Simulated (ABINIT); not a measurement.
# YN (Fm-3m) in ABINIT: settings compared

The runs below take YN through single point, with PBE, HSE06.

Program: ABINIT 10.8.3 (patched build). These are calculated values, not measurements. Logs are shortened: lines on timing, memory, paths and dates and some standing lists are left out, and cuts for length are marked. The log counts tension as positive stress, the text compression.

## Step 1: The structure

It takes space group Fm-3m (No. 225, cubic). The conventional cell has a = 4.877 Å, b = 4.877 Å, c = 4.877 Å, α = 90.00°, β = 90.00°, γ = 90.00°. Around Y (site symmetry m-3m) lie 6 N at 2.44 Å. N (site symmetry m-3m) is surrounded by 6 Y at 2.44 Å.

## Step 2: Single point, PBE

The input, run.abi:

```
pp_dirpath "./"
pseudos "Y.upf, N.upf"

acell 3.4485597718 3.4485597718 3.4485597718 Angstrom
rprim
     0.0000000000     0.7071067812     0.7071067812
     0.7071067812     0.0000000000     0.7071067812
     0.7071067812     0.7071067812     0.0000000000
ntypat 2
znucl 39 7
natom 2
typat 1 2
xcart
     0.0000000000     0.0000000000     0.0000000000
     2.4385000000     2.4385000000     2.4385000000 Angstrom

ecut 952.398519 eV

kptopt 1
ngkpt 6 6 6
nshiftk 1
shiftk 0.0 0.0 0.0

ixc 11

nband 10
occopt 1

nstep 100
tolvrs 1.0e-10
diemac 6.0

iomode 3
prtwf 0
prteig 0
prtebands 0
enunit 1
prtvol 2
prtden 1
prtvha 1
prtvclmb 1
prtpot 1
prtelf 1
```

Potentials or basis: PseudoDojo NC SR PBE v0.4.1 standard.

Launch:

```
mpirun --bind-to none -np 8 abinit run.abi > log 2>&1
```

run.abo:

```text
.Version 10.8.3 of ABINIT
 Symmetries : space group Fm -3 m (#225); Bravais cF (face-center cubic)
================================================================================
 Values of the parameters that define the memory need of the present run
     intxc =       0    ionmov =       0      iscf =       7    lmnmax =       6
     lnmax =       6     mgfft =      36  mpssoang =       3    mqgrid =    3001
     natom =       2  nloc_mem =       1    nspden =       1   nspinor =       1
    nsppol =       1      nsym =      48    n1xccc =    2501    ntypat =       2
    occopt =       1   xclevel =       2
       mpw =        1952          nfft =       46656          nkpt =          16
================================================================================
================================================================================

--------------------------------------------------------------------------------
------------- Echo of variables that govern the present computation ------------
--------------------------------------------------------------------------------
 -outvars: echo values of preprocessed input variables --------
            acell      6.5168334975E+00  6.5168334975E+00  6.5168334975E+00 Bohr
              amu      8.89058500E+01  1.40067400E+01
           diemac      6.00000000E+00
             ecut      3.50000000E+01 Hartree
           enunit           1
              ixc          11
         kptrlatt        6    0    0      0    6    0      0    0    6
          kptrlen      3.91010010E+01
            natom           2
            nband          10
            ngfft          36      36      36
             nkpt          16
            nstep         100
             nsym          48
           ntypat           2
        prtebands           0
           prteig           0
           prtelf           1
           prtpot           1
         prtvclmb           1
           prtvha           1
           prtvol           2
            prtwf           0
            rprim      0.0000000000E+00  7.0710678120E-01  7.0710678120E-01
                       7.0710678120E-01  0.0000000000E+00  7.0710678120E-01
                       7.0710678120E-01  7.0710678120E-01  0.0000000000E+00
          spgroup         225
           tolvrs      1.00000000E-10
            typat      1  2
           xangst      0.0000000000E+00  0.0000000000E+00  0.0000000000E+00
                       2.4385000000E+00  2.4385000000E+00  2.4385000000E+00
            xcart      0.0000000000E+00  0.0000000000E+00  0.0000000000E+00
                       4.6080971581E+00  4.6080971581E+00  4.6080971581E+00
             xred      0.0000000000E+00  0.0000000000E+00  0.0000000000E+00
                       5.0000000000E-01  5.0000000000E-01  5.0000000000E-01
            znucl       39.00000    7.00000

================================================================================

 chkinp: Checking input parameters for consistency.

================================================================================
== DATASET  1 ==================================================================

--- !DatasetInfo
iteration_state: {dtset: 1, }
dimensions: {natom: 2, nkpt: 16, mband: 10, nsppol: 1, nspinor: 1, nspden: 1, mpw: 1952, }
cutoff_energies: {ecut:  35.0, pawecutdg:  -1.0, }
electrons: {nelect:   1.60000000E+01, charge:   0.00000000E+00, occopt:   1.00000000E+00, tsmear:   1.00000000E-02, }
meta: {optdriver: 0, ionmov: 0, optcell: 0, iscf: 7, paral_kgb: 0, }
...

 Exchange-correlation functional for the present dataset will be:
  GGA: Perdew-Burke-Ernzerhof functional - ixc=11
  J.P.Perdew, K.Burke, M.Ernzerhof, PRL 77, 3865 (1996)

 Real(R)+Recip(G) space primitive vectors, cartesian coordinates (Bohr,Bohr^-1):
 R(1)=  0.0000000  4.6080972  4.6080972  G(1)= -0.1085047  0.1085047  0.1085047
 R(2)=  4.6080972  0.0000000  4.6080972  G(2)=  0.1085047 -0.1085047  0.1085047
 R(3)=  4.6080972  4.6080972  0.0000000  G(3)=  0.1085047  0.1085047 -0.1085047
 Unit cell volume ucvol=  1.9570183E+02 bohr^3
 Angles (23,13,12)=  6.00000000E+01  6.00000000E+01  6.00000000E+01 degrees

 getcut: wavevector=  0.0000  0.0000  0.0000  ngfft=  36  36  36
         ecut(hartree)=     35.000   => boxcut(ratio)=   2.07428

--- Pseudopotential description ------------------------------------------------
- pspini: atom type   1  psp file is ./Y.upf
12 -101130 2 -1 1766                          pspcod,pspxc,lmax,lloc,mmax
     nproj     2     2     2

- pspini: atom type   2  psp file is ./N.upf
12 -101130 1 -1 1058                          pspcod,pspxc,lmax,lloc,mmax
     nproj     2     2     0

   3.79442953E+02                                ecore*ucvol(ha*bohr**3)
--------------------------------------------------------------------------------

================================================================================

--- !BeginCycle
iteration_state: {dtset: 1, }
solver: {iscf: 7, nstep: 100, nline: 4, wfoptalg: 0, }
tolerances: {tolvrs: 1.00E-10, }
...

     iter   Etot(hartree)      deltaE(h)  residm     vres2
 ETOT  1  -51.066020324778    -5.107E+01 8.811E-02 9.604E+02
 ETOT  2  -50.554115416790     5.119E-01 3.119E-02 3.095E+03
 ETOT  3  -51.292091726046    -7.380E-01 3.833E-02 1.930E+01
 ETOT  4  -51.297463323313    -5.372E-03 6.097E-03 3.478E+00
[... 56 lines left out ...]
...

 Integrated electronic density in atomic spheres:
 ------------------------------------------------
 Atom  Sphere_radius  Integrated_density
    1        2.00000          7.52356052
    2        2.00000          5.04369500
================================================================================

 ----iterations are completed or convergence reached----

 Mean square residual over all n,k,spin=   26.113E-07; max=  27.637E-05
   0.0000  0.0000  0.0000    1  2.28562E-12 kpt; spin; max resid(k); each band:
  4.97E-17 1.36E-16 1.35E-16 1.35E-16 4.89E-16 1.73E-14 2.11E-14 2.97E-14
  1.90E-13 2.29E-12
   0.1667  0.0000  0.0000    1  3.52943E-06 kpt; spin; max resid(k); each band:
  4.00E-17 8.19E-16 8.33E-17 8.54E-17 2.08E-15 7.61E-15 1.28E-15 3.52E-15
  3.53E-06 2.68E-12
   0.3333  0.0000  0.0000    1  4.22366E-08 kpt; spin; max resid(k); each band:
  1.70E-17 1.65E-15 2.40E-17 2.67E-17 2.72E-15 5.16E-15 6.50E-15 5.53E-15
  4.22E-08 7.53E-13
   0.5000  0.0000  0.0000    1  2.76366E-04 kpt; spin; max resid(k); each band:
  1.11E-17 1.91E-15 1.65E-18 1.40E-18 2.15E-15 8.59E-15 5.72E-15 4.98E-15
  2.76E-04 8.68E-07
   0.1667  0.1667  0.0000    1  7.52952E-07 kpt; spin; max resid(k); each band:
  3.68E-17 6.87E-16 1.58E-16 1.47E-16 1.24E-15 4.67E-15 2.33E-14 3.25E-15
  9.74E-15 7.53E-07
   0.3333  0.1667  0.0000    1  1.04130E-06 kpt; spin; max resid(k); each band:
  2.02E-17 1.22E-15 1.16E-16 8.77E-17 2.00E-15 3.40E-15 4.95E-15 3.44E-15
[... 16 lines left out ...]
  -0.3333  0.3333  0.0000    1  7.52821E-05 kpt; spin; max resid(k); each band:
  3.70E-18 1.19E-15 3.25E-16 6.78E-17 1.59E-15 4.73E-15 2.02E-15 8.73E-15
  3.46E-13 7.53E-05
   0.5000  0.5000  0.0000    1  1.77232E-06 kpt; spin; max resid(k); each band:
  6.02E-18 3.27E-16 2.31E-16 2.31E-16 5.03E-16 1.96E-15 9.42E-16 9.67E-16
  5.96E-17 1.77E-06
   0.5000  0.3333  0.1667    1  3.83631E-06 kpt; spin; max resid(k); each band:
  1.35E-17 1.18E-15 2.32E-16 1.25E-16 2.93E-15 5.38E-15 2.07E-15 5.97E-15
  1.38E-13 3.84E-06
  -0.3333  0.3333  0.1667    1  3.01664E-13 kpt; spin; max resid(k); each band:
  3.79E-18 1.12E-15 2.21E-16 2.37E-16 1.68E-15 4.75E-15 5.44E-15 2.91E-15
  9.77E-14 3.02E-13
  -0.3333  0.5000  0.1667    1  3.67576E-10 kpt; spin; max resid(k); each band:
  3.07E-18 3.42E-16 2.69E-16 6.79E-16 1.04E-15 4.43E-16 6.29E-15 6.69E-15
  1.39E-14 3.68E-10
 reduced coordinates (array xred) for    2 atoms
       0.000000000000      0.000000000000      0.000000000000
       0.500000000000      0.500000000000      0.500000000000
 rms dE/dt=  0.0000E+00; max dE/dt=  0.0000E+00; dE/dt below (all hartree)
    1       0.000000000000      0.000000000000      0.000000000000
    2       0.000000000000      0.000000000000      0.000000000000

 cartesian coordinates (angstrom) at end:
    1      0.00000000000000     0.00000000000000     0.00000000000000
    2      2.43850000001330     2.43850000001330     2.43850000001330

 cartesian forces (hartree/bohr) at end:
    1     -0.00000000000000    -0.00000000000000    -0.00000000000000
    2     -0.00000000000000    -0.00000000000000    -0.00000000000000
 frms,max,avg= 0.0000000E+00 0.0000000E+00   0.000E+00  0.000E+00  0.000E+00 h/b

 cartesian forces (eV/Angstrom) at end:
    1     -0.00000000000000    -0.00000000000000    -0.00000000000000
    2     -0.00000000000000    -0.00000000000000    -0.00000000000000
 frms,max,avg= 0.0000000E+00 0.0000000E+00   0.000E+00  0.000E+00  0.000E+00 e/A
 length scales=  6.516833497525  6.516833497525  6.516833497525 bohr
              =  3.448559771800  3.448559771800  3.448559771800 angstroms
 Fermi (or HOMO) energy (eV) =   9.01038   Average Vxc (eV)= -11.47210
 Eigenvalues (   eV  ) for nkpt=  16  k points:
 kpt#   1, nband= 10, wtk=  0.00463, kpt=  0.0000  0.0000  0.0000 (reduced coord)
 -31.79600  -11.44221  -11.44221  -11.44221   -3.88945    9.01038    9.01038    9.01038
  12.15056   12.15056
 kpt#   2, nband= 10, wtk=  0.03704, kpt=  0.1667  0.0000  0.0000 (reduced coord)
 -31.76548  -11.76490  -11.46379  -11.46379   -3.43660    7.59282    8.20921    8.20921
  12.35700   12.79888
 kpt#   3, nband= 10, wtk=  0.03704, kpt=  0.3333  0.0000  0.0000 (reduced coord)
 -31.70369  -12.33590  -11.50629  -11.50629   -2.56072    5.70526    7.14344    7.14344
  13.29506   14.33310
 kpt#   4, nband= 10, wtk=  0.01852, kpt=  0.5000  0.0000  0.0000 (reduced coord)
 -31.67240  -12.59392  -11.52723  -11.52723   -2.11506    4.91356    6.73318    6.73318
  14.75545   15.40879
 kpt#   5, nband= 10, wtk=  0.02778, kpt=  0.1667  0.1667  0.0000 (reduced coord)
 -31.75544  -11.74247  -11.52667  -11.52667   -3.39064    6.97963    8.62770    8.62770
  11.10715   13.64971
 kpt#   6, nband= 10, wtk=  0.11111, kpt=  0.3333  0.1667  0.0000 (reduced coord)
 -31.70427  -12.14541  -11.58978  -11.58586   -2.90456    6.15418    7.62177    7.94543
[... 16 lines left out ...]
 kpt#  12, nband= 10, wtk=  0.05556, kpt= -0.3333  0.3333  0.0000 (reduced coord)
 -31.64270  -12.19162  -12.06256  -11.63407   -2.77505    6.23674    7.30468    7.39838
  12.62600   14.62633
 kpt#  13, nband= 10, wtk=  0.01389, kpt=  0.5000  0.5000  0.0000 (reduced coord)
 -31.63342  -12.30955  -11.77528  -11.77528   -3.47978    7.51247    8.62193    8.62193
   9.17475   15.90593
 kpt#  14, nband= 10, wtk=  0.11111, kpt=  0.5000  0.3333  0.1667 (reduced coord)
 -31.66332  -12.24795  -11.81890  -11.63190   -2.81537    6.21407    7.29421    7.68073
  11.77609   15.06302
 kpt#  15, nband= 10, wtk=  0.11111, kpt= -0.3333  0.3333  0.1667 (reduced coord)
 -31.64270  -12.26568  -11.92374  -11.69965   -2.77333    6.27840    7.30919    7.32765
  13.21800   13.41869
 kpt#  16, nband= 10, wtk=  0.05556, kpt= -0.3333  0.5000  0.1667 (reduced coord)
 -31.63291  -12.18073  -11.91378  -11.84165   -3.10866    7.23680    7.43832    7.65334
  11.41548   14.70344
 Total charge density [el/Bohr^3]
)     Maximum=    5.1615E-01  at reduced coord.    0.4722    0.5278    0.5833
)Next maximum=    5.1615E-01  at reduced coord.    0.4167    0.5278    0.5833
)     Minimum=    3.4589E-03  at reduced coord.    0.0000    0.0000    0.0000
)Next minimum=    9.5024E-03  at reduced coord.    0.2500    0.2500    0.2500
   Integrated=    1.6000E+01

--- !EnergyTerms
iteration_state     : {dtset: 1, }
comment             : Components of total free energy in Hartree
kinetic             :  1.85944683790056E+01
hartree             :  6.26855188559074E+00
xc                  : -1.10941868777562E+01
Ewald energy        : -4.28192187080321E+01
psp_core            :  1.93888305271531E+00
local_psp           : -2.75574742121427E+01
non_local_psp       :  3.37099224289685E+00
total_energy        : -5.12979842377224E+01
total_energy_eV     : -1.39588926273291E+03
band_energy         : -3.58228291044784E+00
...

 Cartesian components of stress tensor (hartree/bohr^3)
  sigma(1 1)= -8.73547007E-05  sigma(3 2)=  0.00000000E+00
  sigma(2 2)= -8.73547007E-05  sigma(3 1)=  0.00000000E+00
  sigma(3 3)= -8.73547007E-05  sigma(2 1)=  0.00000000E+00

-Cartesian components of stress tensor (GPa)         [Pressure=  2.5701E+00 GPa]
- sigma(1 1)= -2.57006403E+00  sigma(3 2)=  0.00000000E+00
- sigma(2 2)= -2.57006403E+00  sigma(3 1)=  0.00000000E+00
- sigma(3 3)= -2.57006403E+00  sigma(2 1)=  0.00000000E+00

== END DATASET(S) ==============================================================
================================================================================

 -outvars: echo values of variables after computation  --------
            acell      6.5168334975E+00  6.5168334975E+00  6.5168334975E+00 Bohr
           etotal     -5.1297984238E+01
            fcart     -0.0000000000E+00 -0.0000000000E+00 -0.0000000000E+00
                      -0.0000000000E+00 -0.0000000000E+00 -0.0000000000E+00
            rprim      0.0000000000E+00  7.0710678120E-01  7.0710678120E-01
                       7.0710678120E-01  0.0000000000E+00  7.0710678120E-01
                       7.0710678120E-01  7.0710678120E-01  0.0000000000E+00
           strten     -8.7354700744E-05 -8.7354700744E-05 -8.7354700744E-05
                       0.0000000000E+00  0.0000000000E+00  0.0000000000E+00
           xangst      0.0000000000E+00  0.0000000000E+00  0.0000000000E+00
                       2.4385000000E+00  2.4385000000E+00  2.4385000000E+00
             xred      0.0000000000E+00  0.0000000000E+00  0.0000000000E+00
                       5.0000000000E-01  5.0000000000E-01  5.0000000000E-01
 Calculation completed.
```

Run time: 5.2 s. Hardware: 8 MPI ranks of Arm Neoverse N1, shared host; peak memory 0.48 GiB.

What came out:

```yaml
Free_energy: -1395.8893 eV
Pressure: 2.6 GPa
Band_gap_on_the_k_mesh: 0.16 eV, indirect (least direct gap 0.55 eV)
Valence_electrons_inside_the_program's_atomic_spheres: Y 7.52; N 5.04
```

A k mesh can miss the band edges.

## Step 3: Single point, HSE06

Edit run.abi of step 2 so:

```diff
@@ -23,3 +23,3 @@
 
-ixc 11
+ixc -428
 
@@ -28,5 +28,5 @@
 
-nstep 100
-tolvrs 1.0e-10
+nstep 60
 diemac 6.0
+toldfe 1.0e-7
```

Potentials or basis: PseudoDojo NC SR PBE v0.4.1 standard.

Launch:

```
mpirun --bind-to none -np 8 abinit run.abi > log 2>&1
```

Run time: 46 min. Hardware: 8 MPI ranks of Arm Neoverse N1, shared host; peak memory 1.1 GiB.

The run converged. Its results:

- Free energy: -1395.5961 eV
- Pressure: 0.9 GPa
- Band gap on the k mesh: 1.06 eV, indirect (least direct gap 1.51 eV)
- Valence electrons inside the program's atomic spheres: Y 7.49; N 5.09

Levels at points of the mesh, in eV from the valence-band top:
| k point | band 5 | band 6 | band 7 | band 8 | band 9 | band 10 |
| --- | --- | --- | --- | --- | --- | --- |
| (0.00, 0.00, 0.00) | -14.42 | 0.00 | 0.00 | 0.00 | 4.29 | 4.29 |
| (0.50, 0.00, 0.00) | -12.43 | -4.50 | -2.49 | -2.49 | 7.15 | 7.86 |
| (0.50, 0.50, 0.00) | -13.97 | -1.76 | -0.46 | -0.46 | 1.06 | 8.22 |

Caveat: Libxc's HSE differs a little from that of other programs; the potentials were made for another functional, which shifts forces and pressure.
